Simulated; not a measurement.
Write the native input for the program that does the following.

- Task: relaxation of cell and atoms
- Functional: PBEsol
- Dispersion: D3(BJ)
- Potentials or basis: built-in PAW
- Cutoff: 420 eV (not typed: the program's choice for these potentials)
- k mesh: 8 × 8 × 5
- Occupations: fermi-dirac, width 0.05 eV
- Spin: no spin polarisation

ZrSeS:

```xyz
3
Lattice="3.7500 0.0000 0.0000 -1.8750 3.2476 0.0000 0.0000 0.0000 6.2348" Properties=species:S:1:pos:R:3 pbc="T T T"
Zr    0.0000    0.0000    0.0780
Se    1.8750    1.0825    4.6972
S     0.0000    2.1651    1.4596
```

The cell comes from a database or a generator and needn't be the stable form of this composition.

The input as run:

input.yaml

```yaml
crystal:
  lattice:
    - [3.7500238339, 0.0, 0.0]
    - [-1.8750119169, 3.2476159049, 0.0]
    - [0.0, 0.0, 6.2348208942]
  atoms:
    - { symbol: Zr, position: [0.0, 0.0, 0.01250955] }
    - { symbol: Se, position: [0.6666666667, 0.3333333333, 0.75337843] }
    - { symbol: S, position: [0.3333333333, 0.6666666667, 0.23411203] }
hamiltonian:
  xc: pbesol
  pseudopotentials: { kind: paw }
  dispersion: d3bj
kpoints:
  mp_grid: { grid: [8, 8, 5] }
scf:
  occupations: { method: fermi_dirac, width: 0.05 }
output:
  forces: true
  stress: true
  eigenvalues: true
  write_density: true
  write_potential: true
  elf: true
  volumetric_format: npy
relax:
  f_tol: 0.01
  max_steps: 40
  cell: { stress_tol: 0.05 }
```

Potentials or basis: built-in PAW.

The run is started by

```sh
$ dft run input.yaml --threads 2 --pin off --max-ram 5632MiB --backend cpu --events-out ev --progress --plain --runs-dir out
```

Results of the run:

* Relaxed volume: 21.59 Å³/atom
* Relaxed cell: a = 3.625 Å, b = 3.625 Å, c = 5.693 Å, α = 90.00°, β = 90.00°, γ = 120.00°
* Space group after relaxing (to 0.05 Å): P3m1 (No. 156)
* Energy gained by relaxing: 54.3 meV/atom
* Ionic steps: 7
* Pressure after relaxing: 0.0 GPa
* Band gap on the k mesh: 0.11 eV, indirect (least direct gap 1.03 eV)

Caveat: odd divisions of the mesh miss points on the zone boundary, where band edges often lie, so the gap on the mesh can be too wide; the plane-wave basis is chosen anew once the cell has moved, so the energies of steps on either side of that aren't comparable; the PAW data sets come from PBE, with cores solved anew for the run's functional, which leaves a small shift of forces and pressure.

It took 29 s on 2 threads of Arm Neoverse V2 (shared host), peak memory 0.43 GiB.
